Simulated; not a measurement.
BaTiO3 (R3m) from a database of computed structures, relaxed with r2SCAN. The symmetry is R3m (No. 160, trigonal); conventional cell a = 5.680 Å, c = 6.994 Å, 13.03 Å³ an atom. Ba is surrounded by 12 O at 2.78–2.93 Å; Ti is surrounded by 6 O at 1.87–2.16 Å; O is surrounded by 2 Ti at 1.87–2.16 Å and 4 Ba at 2.78–2.93 Å.

```cif
data_structure
_symmetry_space_group_name_H-M 'R3m:H'
_symmetry_Int_Tables_number 160
_cell_length_a 5.6799
_cell_length_b 5.6799
_cell_length_c 6.9938
_cell_angle_alpha 90.000
_cell_angle_beta 90.000
_cell_angle_gamma 120.000
_cell_volume 195.40
loop_
_atom_site_label
_atom_site_type_symbol
_atom_site_symmetry_multiplicity
_atom_site_Wyckoff_symbol
_atom_site_fract_x
_atom_site_fract_y
_atom_site_fract_z
_atom_site_occupancy
Ba1 Ba 3 a 0.33333 0.66667 0.66793 1
Ti1 Ti 3 a 0.33333 0.66667 0.18139 1
O1 O 9 b 0.16986 0.83014 0.31837 1
```

3 runs of a PAW code on this cell differ in the functional (and in the settings that go with it). Levels are in eV from each run's valence top; v1 is the last filled band, c1 the first empty one.

Run A, mean stress 0.0 GPa (compression positive):
```tsv
point	v5	v3	v1	c1	c2	c3
Γ	-1.36	-0.55	-0.42	2.87	2.87	3.02
T	-2.35	-0.02	0.00	4.68	4.85	4.85
H₂	-2.35	-0.02	0.00	4.67	4.85	4.85
L	-2.03	-1.54	-0.85	3.01	4.15	4.27
```

Run B, mean stress -2.1 GPa (compression positive):
```tsv
point	v5	v3	v1	c1	c2	c3
Γ	-1.43	-0.53	-0.41	4.71	4.71	4.88
T	-2.47	-0.02	0.00	6.82	7.01	7.01
H₂	-2.47	-0.02	0.00	6.82	7.01	7.01
L	-2.15	-1.66	-0.89	4.89	6.21	6.33
```

Run C, mean stress -2.0 GPa (compression positive):
```tsv
point	v5	v3	v1	c1	c2	c3
Γ	-1.43	-0.54	-0.42	3.96	3.96	4.12
T	-2.46	-0.02	0.00	6.03	6.23	6.23
H₂	-2.46	-0.02	0.00	6.03	6.23	6.23
L	-2.14	-1.64	-0.89	4.13	5.43	5.56
```

Problem. Match the runs to r2SCAN, HSE06, PBE0.

Solution. A is r2SCAN, B is PBE0, C is HSE06. In order of the gap: r2SCAN 2.87, HSE06 3.96, PBE0 4.71 eV. The stress vanishes for r2SCAN, which relaxed the cell.

Calculated for a static, non-magnetic cell.

The runs are scalar-relativistic, without spin-orbit coupling.

The program warns that its thresholds are loose for a hybrid's stress.

The meshes of the hybrids are coarse, so their gaps aren't converged to the digits shown.

Wall-clock times with 5 atoms in the input: PBE band structure, 1.8 s; r2SCAN single point, 2.6 s; PBE relaxation, 8.5 s; r2SCAN relaxation, 17 s; PBE0 single point, 39 s; HSE06 single point, 40 s. They ran on 4 threads of AMD EPYC 9R45 (Zen 5). Launch command: `dft run input.yaml --threads 4 --pin off --max-ram 6451MiB --backend cpu --events-out ev --progress --plain --runs-dir out`. This isn't a like-for-like benchmark. The hosts were shared, and the program was a development build.
